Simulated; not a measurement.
**Which way does HfO2 + TiTe2 ⇌ HfTe2 + TiO2 run?**

Plane-wave DFT with scalar-relativistic PAW potentials, cutoff 420 eV, Γ-centred meshes chosen by cell and gap, Gaussian smearing with energies taken to zero width. Every cell was relaxed (cell and atoms) in a run of its own, within the symmetry of its start. Functional: PBEsol.

Total energies hold large constants for each element; a whole number of eV per atom of each element is taken off below, which cancels in a balanced reaction.

| compound | lowest structure computed | structures tried | V (Å³/atom) | gap on mesh (eV) | E (eV per formula unit, common shift removed) |
| --- | --- | --- | --- | --- | --- |
| HfO2 | P2_1/c | 4 | 11.43 | 3.97 | -11.2880 |
| TiTe2 | P-3m1 | 1 | 25.42 | 0.00 | -1.0813 |
| HfTe2 | P-3m1 | 1 | 28.71 | 0.00 | -1.4898 |
| TiO2 | I4_1/amd | 5 | 11.31 | 2.15 | -9.8667 |

Question: Work out the reaction energy at 0 K.

Answer: ΔE = E(HfTe2) + E(TiO2) − E(HfO2) − E(TiTe2) = 1.013 eV, or 98 kJ per mole of reaction (169 meV/atom). The left side is lower: Hf takes O and Ti takes Te. Pauling's electronegativities (Hf 1.3, Ti 1.54; O 3.44, Te 2.1) would pair Hf with O, the most ionic bond; the result follows that. All four are computed as solids; where they are solids at ordinary conditions entropy changes little. A lower structure that wasn't tried would shift the value, and mixed crystals may lie lower than either side.

Spin-orbit coupling is left out, which matters for the bands of heavy elements.

Time and hardware: 4 timed runs behind this (PBEsol cell relaxation; inputs of 3 to 12 atoms) needed 33 s to 3.3 min of wall time each, on 1 to 4 threads of various AMD EPYC, Arm Neoverse and Intel Xeon processors. Launch command of the longest: `dft run input.yaml --threads 4 --pin off --max-ram 12288MiB --backend cpu --events-out ev --progress --plain --runs-dir out`. The hosts were shared with other jobs. The program was a development build.
